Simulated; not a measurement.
# BaSi2: response to strain

Aim: deform BaSi2 (zz strain of +2 %) and compute stress, forces and field gradients with LAPW, PAW and all-electron datasets made for the crystal.

Program: an electronic-structure code. Level of theory: DFT LDA, scalar-relativistic. These are calculated values, not measurements.

### 1 The structure to begin with

The structure is trigonal, space group P-3m1 (No. 164). The conventional cell has a = 4.047 Å, b = 4.047 Å, c = 5.330 Å, α = 90.00°, β = 90.00°, γ = 120.00°. Ba (site symmetry -3m) has 6 Si at 3.28 Å as nearest neighbours. Si (site symmetry 3m) is surrounded by 3 Si at 2.45 Å and 3 Ba at 3.28 Å.

As a file:

```cif
data_structure
_symmetry_space_group_name_H-M 'P 1'
_symmetry_Int_Tables_number 1
_cell_length_a 4.0470
_cell_length_b 4.0470
_cell_length_c 5.3300
_cell_angle_alpha 90.000
_cell_angle_beta 90.000
_cell_angle_gamma 120.000
_cell_volume 75.60
loop_
_atom_site_label
_atom_site_type_symbol
_atom_site_fract_x
_atom_site_fract_y
_atom_site_fract_z
_atom_site_occupancy
Ba1 Ba 0.00000 0.00000 0.00000 1
Si1 Si 0.33333 0.66667 0.43200 1
Si2 Si 0.66667 0.33333 0.56800 1
```

Atoms are numbered in the order of the input: Ba1, Si2, Si3.

### 2 The deformed structure

Space group P-3m1 before, P-3m1 after.

### 3 Full-potential LAPW

File input.yaml:

```yaml
crystal:
  lattice:
    - [4.0469979176, 0.0, 0.0]
    - [-2.0234989588, 3.5048030057, 0.0]
    - [0.0, 0.0, 5.4366]
  atoms:
    - { symbol: Ba, position: [0.0, 0.0, 0.0] }
    - { symbol: Si, position: [0.3333333333, 0.6666666667, 0.432] }
    - { symbol: Si, position: [0.6666666667, 0.3333333333, 0.568] }
kpoints:
  mp_grid: { grid: [12, 12, 8] }
  band_path:
    path:
      - [0.0, 0.0, 0.0]
      - [0.5, 0.0, 0.0]
      - [0.3333333333, 0.3333333333, 0.0]
      - [0.0, 0.0, 0.0]
      - [0.0, 0.0, 0.5]
      - [0.5, 0.0, 0.5]
      - [0.3333333333, 0.3333333333, 0.5]
      - [0.0, 0.0, 0.5]
      - [0.5, 0.0, 0.5]
    npoints: 5
scf:
  occupations: { method: fermi_dirac, width: 0.08 }
hamiltonian:
  xc: lda
  pseudopotentials: { kind: all_electron, lapw: { basis_error: 0.001 } }
output:
  forces: true
  stress: true
  eigenvalues: true
```

Launch:

```bash
$ dft run input.yaml --threads 1 --pin off --max-ram 4096MiB --backend cpu --events-out ev --progress --plain --runs-dir out
```

Log (excerpt; [...] marks lines left out):

```text
LAPW: plane waves up to 7.126 Å⁻¹, error target 1.0e-3 eV per atom; small_component_spin mean_spin; Si in spheres of 1.225 Å, 12 of its electrons in bands, Dirac shells []; Ba in spheres of 1.462 Å, 28 of its electrons in bands, Dirac shells []
[...]
Pseudopotentials: kind: all_electron
Pseudopotential: Ba, LAPW, valence charge 28, Koelling and Harmon's equation, gaussian nucleus
Pseudopotential: Si, LAPW, valence charge 12, Koelling and Harmon's equation, gaussian nucleus
Functional definition: SPW92
[...]
Crystal: 3 atoms, lattice volume = 77.112 Å³
Basis set: ecut = 193.48128052284565 eV, 475 PW (Γ), exchange–correlation at level 2
Bands: 32, of which v1, the nominal top of the filled ones, is band 26 counted from 1 (25 counted from 0)
Symmetry: 12 space group operations
Space group: P-3m1 (ITA 164), of the structure as read, at distance tolerance 4.3e-5 Å
k-points: 131 of 1152
[...]
SCF iter   1: F=—  HF=-236934.339424 eV  |F-HF|=—  |Δ(HF+E_count)|=         —  Δρ=2.26e-2  dr2=5.32e-1  ethr=1.02e-3  ⟨swp⟩=2.0  Hψ=28252  notcnv=0
[...]
the basis was enlarged: its passes take 72.6 KiB over the memory plan, 1 of 1 planned eigensolver slots
[...]
SCF iter   9: F=-236934.177073 eV  HF=-236934.177073 eV  |F-HF|=5.56e-8  |Δ(HF+E_count)|=   1.25e-7  Δρ=5.72e-6  dr2=6.90e-8  ethr=1.43e-9  ⟨swp⟩=2.5  Hψ=12585  notcnv=0
[...]
NSCF: frozen V_eff on 41 k-points
SCF converged after 9 iterations
Free energy (F): -236934.177073 eV
[...]
E sigma→0 (E₀):  -236934.167998 eV
Entropy (-TS):   -0.018149 eV (-6.050 meV/atom)
Fermi energy:    10.584661 eV
[...]
--- Forces (eV/Å), atoms counted from 1 ---
  atom   1  Ba    -0.00000000    -0.00000000     0.00000000
  atom   2  Si    -0.00000000    -0.00000000     0.08980244
  atom   3  Si     0.00000000     0.00000000    -0.08980244
[...]
--- Stress (GPa, compression-positive) ---
       -2.967739       0.000000       0.000000
        0.000000      -2.967739       0.000000
        0.000000       0.000000      -4.319290
  P = ⅓ Tr σ = -3.4183 GPa (-34.183 kbar)
--- Band table (eV; the first three rows and the last of 131) ---
[...]
```

It took 55 s on 1 thread of Arm Neoverse V1, shared host; peak memory 0.56 GiB.

In short: pressure -3.42 GPa; no gap; largest force 0.090 eV/Å.

### 4 PAW with frozen cores

File input.yaml:

```yaml
crystal:
  lattice:
    - [4.0469979176, 0.0, 0.0]
    - [-2.0234989588, 3.5048030057, 0.0]
    - [0.0, 0.0, 5.4366]
  atoms:
    - { symbol: Ba, position: [0.0, 0.0, 0.0] }
    - { symbol: Si, position: [0.3333333333, 0.6666666667, 0.432] }
    - { symbol: Si, position: [0.6666666667, 0.3333333333, 0.568] }
kpoints:
  mp_grid: { grid: [12, 12, 8] }
scf:
  occupations: { method: fermi_dirac, width: 0.08 }
hamiltonian:
  xc: lda
  pseudopotentials: { kind: paw }
output:
  forces: true
  stress: true
  eigenvalues: true
  efg: { contact_densities: true }
  write_density: true
  write_potential: true
  elf: true
  volumetric_format: npy
```

Launch:

```bash
$ dft run input.yaml --threads 1 --pin off --max-ram 4096MiB --backend cpu --events-out ev --progress --plain --runs-dir out
```

Log (excerpt; [...] marks lines left out):

```text
Ba: output.efg is read without spin–orbit coupling, which moves field gradients at and beside such atoms by some per cent and up to a factor of two; PAW files take it under magnetization.noncollinear and magnetization.spin_orbit
[...]
Pseudopotentials: kind: paw
Pseudopotential: Ba, paw, valence charge 10, recommended cutoff 420 eV (normal)
Pseudopotential: Si, paw, valence charge 4, recommended cutoff 420 eV (normal)
[... 1 set-up line as earlier in the session ...]
[...]
Crystal: 3 atoms, lattice volume = 77.112 Å³
Basis set: ecut = 420 eV, 1507 PW (Γ)
Bands: 13, of which v1, the nominal top of the filled ones, is band 9 counted from 1 (8 counted from 0)
[... 2 set-up lines as earlier in the session ...]
k-points: 131 of 1152
[...]
--- Stress (GPa, compression-positive) ---
       -2.966669       0.000000       0.000000
        0.000000      -2.966669       0.000000
        0.000000       0.000000      -4.311027
  P = ⅓ Tr σ = -3.4148 GPa (-34.148 kbar)
--- PAW observables at the nuclei: V_zz in 10²¹ V/m², potentials from the cell's mean, atoms counted from 1 ---
  atom   1  Ba V_zz =    -1.015425   η = 0.0000   by run symmetry: allowed
            electrostatic potential = -9623.287313 V   contact ρ = 2057505.469689 e/Å³
  atom   2  Si V_zz =    -1.961706   η = 0.0000   by run symmetry: allowed
            electrostatic potential = -1361.396974 V   contact ρ = 12694.880615 e/Å³
  atom   3  Si V_zz =    -1.961706   η = 0.0000   by run symmetry: allowed
            electrostatic potential = -1361.396974 V   contact ρ = 12694.880615 e/Å³
--- Band table (eV; the first three rows and the last of 131) ---
  k-point 0: bands = ["-19.4747", "-4.9099", "-4.2467", "-4.2467", "-2.4125", "5.3811", "6.8202", "6.8202", "7.1504", "8.8238", "10.5023", "10.5023", "11.6693"]
[...]
```

It took 14 s on 1 thread of Arm Neoverse V1, shared host; peak memory 0.46 GiB.

This run gives: pressure -3.41 GPa; no gap; largest force 0.091 eV/Å; Vzz Ba1 -1.02 (η = 0.00), Si2 -1.96 (η = 0.00) (10²¹ V/m²).

Density in a lattice plane of the grid's cell (edges 4.05 and 5.44 Å, at 0.000 of the third edge), which holds Ba.

Ten even steps from '0' (0.04 e/Å³) to '9' (1.34 e/Å³):
```
459963100000136995
999842000000024899
986421000000012468
432110000000001123
110000000000000001
000000001110000000
000000011111000000
000000112221100000
000000122222100000
000001122322110000
000000122222100000
000000112221100000
000000011111000000
000000001110000000
110000000000000001
432110000000001123
986421000000012468
999842000000024899
459963100000136995
137973100000137973
```
Columns run along the first of these edges and rows up along the second, over one cell in 18 and 20 even steps from the bottom left corner. Atoms in the plane (fractional): Ba at (0.00, 0.00).

ELF in the same plane.

Values, 12 rows by 8 columns:
```
0.35 0.78 0.73 0.13 0.09 0.13 0.73 0.78
0.87 0.80 0.32 0.12 0.26 0.12 0.32 0.80
0.38 0.19 0.09 0.35 0.56 0.35 0.09 0.19
0.04 0.06 0.23 0.60 0.73 0.60 0.23 0.06
0.05 0.11 0.38 0.73 0.84 0.73 0.38 0.11
0.07 0.14 0.43 0.78 0.88 0.78 0.43 0.14
0.05 0.11 0.38 0.73 0.84 0.73 0.38 0.11
0.04 0.06 0.23 0.60 0.73 0.60 0.23 0.06
0.38 0.19 0.09 0.35 0.56 0.35 0.09 0.19
0.87 0.80 0.32 0.12 0.26 0.12 0.32 0.80
0.35 0.78 0.73 0.13 0.09 0.13 0.73 0.78
0.04 0.48 0.82 0.18 0.06 0.18 0.82 0.48
```
Columns run along the first of these edges and rows up along the second, over one cell in 8 and 12 even steps from the bottom left corner. Atoms in the plane (fractional): Ba at (0.00, 0.00).

Both are smooth fields of the valence electrons: close to the nuclei they are not physical.

Maxima of ELF outside the ion cores: 0.93 beside Si, off the lines to its neighbours, 1.0 Å from Si; 0.88 on the Si–Si line, 1.1 Å from Si.

### 5 Datasets made for this crystal

Edit input.yaml of step 4 so:

```diff
@@ -15,3 +15,3 @@
   xc: lda
-  pseudopotentials: { kind: paw }
+  pseudopotentials: { kind: all_electron, datasets: crystal }
 output:
@@ -21,5 +21 @@
   efg: { contact_densities: true }
-  write_density: true
-  write_potential: true
-  elf: true
-  volumetric_format: npy
```

Launch:

```bash
$ dft run input.yaml --threads 1 --pin off --max-ram 4096MiB --backend cpu --events-out ev --progress --plain --runs-dir out
```

Log (excerpt; [...] marks lines left out):

```text
[...]
band count auto-derived: 14 (N_el = 18.0; filled up to band 9; 13 by the electrons, moments and atoms)
Ba: output.efg is read without spin–orbit coupling, which moves field gradients at and beside such atoms by some per cent and up to a factor of two; PAW files take it under magnetization.noncollinear and magnetization.spin_orbit
[...]
[... 1 set-up line as earlier in the session ...]
Pseudopotential: Ba, paw, valence charge 10, recommended cutoff 220 eV (normal), Koelling and Harmon's equation, gaussian nucleus
Pseudopotential: Si, paw, valence charge 4, recommended cutoff 220 eV (normal), Koelling and Harmon's equation, gaussian nucleus
[... 1 set-up line as earlier in the session ...]
[...]
Crystal: 3 atoms, lattice volume = 77.112 Å³
Basis set: ecut = 220 eV, 577 PW (Γ)
Bands: 14, of which v1, the nominal top of the filled ones, is band 9 counted from 1 (8 counted from 0)
[... 1 set-up line as earlier in the session ...]
[...]
--- Stress (GPa, compression-positive) ---
       -2.973213      -0.000000       0.000000
        0.000000      -2.973213       0.000000
        0.000000       0.000000      -4.324332
  P = ⅓ Tr σ = -3.4236 GPa (-34.236 kbar)
--- PAW observables at the nuclei: V_zz in 10²¹ V/m², potentials from the cell's mean, atoms counted from 1 ---
  atom   1  Ba V_zz =    -1.018237   η = 0.0000   by run symmetry: allowed
            electrostatic potential = -9618.304199 V   contact ρ = 2057090.998885 e/Å³
  atom   2  Si V_zz =    -2.020216   η = 0.0000   by run symmetry: allowed
            electrostatic potential = -1358.216479 V   contact ρ = 12703.678931 e/Å³
  atom   3  Si V_zz =    -2.020216   η = 0.0000   by run symmetry: allowed
            electrostatic potential = -1358.216479 V   contact ρ = 12703.678931 e/Å³
--- Band table (eV; the first three rows and the last of 131) ---
  k-point 0: bands = ["-17.3258", "-2.7621", "-2.0989", "-2.0989", "-0.2611", "7.5233", "8.9703", "8.9703", "9.2985", "10.9816", "12.6527", "12.6527"]
[...]
```

Wall time 18 s (1 thread of Arm Neoverse V1, shared host); peak memory 0.58 GiB.

This run gives: pressure -3.42 GPa; no gap; largest force 0.090 eV/Å; Vzz Ba1 -1.02 (η = 0.00), Si2 -2.02 (η = 0.00) (10²¹ V/m²).

### 6 Stress and forces compared

Stress (GPa, compression positive):

| method | xx | yy | zz | yz | xz | xy |
| --- | --- | --- | --- | --- | --- | --- |
| LAPW | -2.97 | -2.97 | -4.32 | 0.00 | 0.00 | 0.00 |
| PAW | -2.97 | -2.97 | -4.31 | 0.00 | 0.00 | 0.00 |
| crystal datasets | -2.97 | -2.97 | -4.32 | 0.00 | 0.00 | 0.00 |

Forces (eV/Å):

| atom | LAPW x | LAPW y | LAPW z | PAW x | PAW y | PAW z | crystal datasets x | crystal datasets y | crystal datasets z |
| --- | --- | --- | --- | --- | --- | --- | --- | --- | --- |
| Ba1 | 0.000 | 0.000 | 0.000 | 0.000 | 0.000 | 0.000 | 0.000 | 0.000 | 0.000 |
| Si2 | 0.000 | 0.000 | 0.090 | 0.000 | 0.000 | 0.091 | 0.000 | 0.000 | 0.090 |
| Si3 | 0.000 | 0.000 | -0.090 | 0.000 | 0.000 | -0.091 | 0.000 | 0.000 | -0.090 |

| method | pressure (GPa) | largest force (eV/Å) | Vzz Ba1 (10²¹ V/m²) | Vzz Si2 (10²¹ V/m²) | SCF cycles, all passes |
| --- | --- | --- | --- | --- | --- |
| LAPW | -3.42 | 0.090 | – | – | 9 |
| PAW | -3.41 | 0.091 | -1.02 | -1.96 | 6 |
| crystal datasets | -3.42 | 0.090 | -1.02 | -2.02 | 8 |

### 7 Summary of results

| quantity | value |
| --- | --- |
| pressure | LAPW -3.42, PAW -3.41, crystal datasets -3.42 GPa |
| largest shear or deviatoric stress (LAPW) | 0.90 GPa |

The largest part of the stress beyond the pressure is 0.90 GPa in size, in the zz component; the atoms are carried along and not relaxed. No run of the undeformed cell stands beside it, so the pressure holds what the given cell had before the change. PAW: stress within 0.01 GPa of LAPW, forces within 2 meV/Å. Crystal datasets: stress within 0.01 GPa of LAPW, forces within 1 meV/Å. Spin-orbit coupling is left out, though the cell holds Ba; in elements this heavy it can shift bands and gaps by tenths of an eV.
